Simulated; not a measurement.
**Lu on a Gd site in GdInNi4, calculated**

Computed with a plane-wave PAW code (scalar-relativistic, PAW set soft_2): PBEsol, collinear spin, 420 eV cutoff, k-mesh 3×3×3.

The relaxed host crystal (no gap at this level of theory):

```cif
data_structure
_symmetry_space_group_name_H-M 'P 1'
_symmetry_Int_Tables_number 1
_cell_length_a 4.9248
_cell_length_b 4.9248
_cell_length_c 4.9248
_cell_angle_alpha 60.000
_cell_angle_beta 60.000
_cell_angle_gamma 60.000
_cell_volume 84.46
loop_
_atom_site_label
_atom_site_type_symbol
_atom_site_fract_x
_atom_site_fract_y
_atom_site_fract_z
_atom_site_occupancy
Gd1 Gd 0.00000 0.00000 0.00000 1
In1 In 0.75000 0.75000 0.75000 1
Ni1 Ni 0.37602 0.37602 0.87195 1
Ni2 Ni 0.37602 0.87195 0.37602 1
Ni3 Ni 0.37602 0.37602 0.37602 1
Ni4 Ni 0.87195 0.37602 0.37602 1
```

Supercell of 24 atoms, rows of the matrix [[-1,1,1],[-1,1,-1],[-1,-1,1]] times the cell vectors; Lu on a Gd site at (0.000, 0.000, 0.000) in fractions of the cell above. Atoms are relaxed at the host's cell, from a start shaken by 0.05 Å near the defect. The cell loses 1 of its 4 Gd, so this is a heavily doped crystal.

Distances from the Lu atom (Å), by shell of the perfect crystal:

| shell | perfect crystal | relaxed, charge 0 |
| --- | --- | --- |
| 12 Ni | 2.89 | 2.87 |
| 4 In | 3.02 | 2.99 |

```tsv
charge	moment of the cell (μB)	moment on Lu (μB)	4f electrons on Lu	gap of the cell on the mesh (eV)
0	20.83	0.00	14.0	0.00
```

Formation energy of the neutral defect: -0.17 eV, taking atoms from and to the elements' standard states (no corrections for gases), so it belongs to those chemical potentials alone.

A negative value doesn't mean that the atoms enter by themselves: with the elements as reservoirs, compounds of them would form first.

Caveats: Gd without a U keeps its half-filled shell, but its 4f levels lie too near the Fermi level; open f or d shells may hold a state above the lowest; small supercell, so energies and levels can be off by tenths of an eV; one random start near the defect, so other minima are possible.

Wall time of the runs, where recorded: PBEsol cell relaxation (6 atoms), 24 s; PBEsol single point (24 atoms), 36 s; PBEsol relaxation (24 atoms), 9 min. They ran on 8 threads of Arm Neoverse V2. Launch command: `dft run input.yaml --threads 8 --pin off --max-ram 14336MiB --backend cpu --events-out ev --progress --plain --runs-dir out`. Each time covers all that its run computed. The machines were shared, and the program was a development build.
